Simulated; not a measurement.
Gd on an In site + In on a Gd site in Gd2In

Computed with a plane-wave PAW code (scalar-relativistic, PAW set soft_2): PBEsol, collinear spin, 420 eV cutoff, k-mesh 3×3×3.

The relaxed host crystal (no gap at this level of theory):

```yaml
crystal:
  lattice:
    - [5.35811, 0.00000, 0.00000]
    - [-2.67906, 4.64026, 0.00000]
    - [0.00000, 0.00000, 6.66307]
  atoms:
    - { symbol: Gd, position: [0.33333, 0.66667, 0.75000] }
    - { symbol: Gd, position: [0.66667, 0.33333, 0.25000] }
    - { symbol: Gd, position: [0.00000, 0.00000, 0.00000] }
    - { symbol: Gd, position: [0.00000, 0.00000, 0.50000] }
    - { symbol: In, position: [0.33333, 0.66667, 0.25000] }
    - { symbol: In, position: [0.66667, 0.33333, 0.75000] }
```

Supercell of 18 atoms, rows of the matrix [[-1,-1,1],[1,0,1],[0,1,1]] times the cell vectors; Gd on an In site at (0.333, 0.667, 0.250); In on a Gd site at (0.667, 0.333, 0.250) in fractions of the cell above. Atoms are relaxed at the host's cell, from a start shaken by 0.03 Å near the defect.

How does the lattice relax around the defect?

Distances from the Gd atom (Å), by shell of the perfect crystal:

```
shell  perfect crystal    relaxed, charge 0
 2 Gd             3.09                 3.21
 1 In             3.09                 3.12
 2 Gd             3.33                 3.45
 6 Gd             3.51  3.48 (3.38 to 3.66)
```

| charge | moment of the cell (μB) | gap of the cell on the mesh (eV) |
| --- | --- | --- |
| 0 | 89.56 | 0.00 |

At charge 0 the unpaired electrons sit on atoms with moments (μB): 12 Gd of 7.10 to 7.25.

Formation energy of the neutral defect: 1.72 eV; no atoms are exchanged with the outside, so it hangs on no chemical potential.

Caveats: Gd without a U keeps its half-filled shell, but its 4f levels lie too near the Fermi level; open f or d shells may hold a state above the lowest; small supercell, so energies and levels can be off by tenths of an eV; one random start near the defect, so other minima are possible.

Wall-clock times, where recorded: PBEsol single point (18 atoms), 44 s; PBEsol cell relaxation (6 atoms), 99 s; PBEsol relaxation (18 atoms), 11 min. They ran on 8 threads of Arm Neoverse V1. Launch command: `dft run input.yaml --threads 8 --pin off --max-ram 14336MiB --backend cpu --events-out ev --progress --plain --runs-dir out`. This isn't a like-for-like benchmark. The machines were shared with other jobs. The program was a development build.
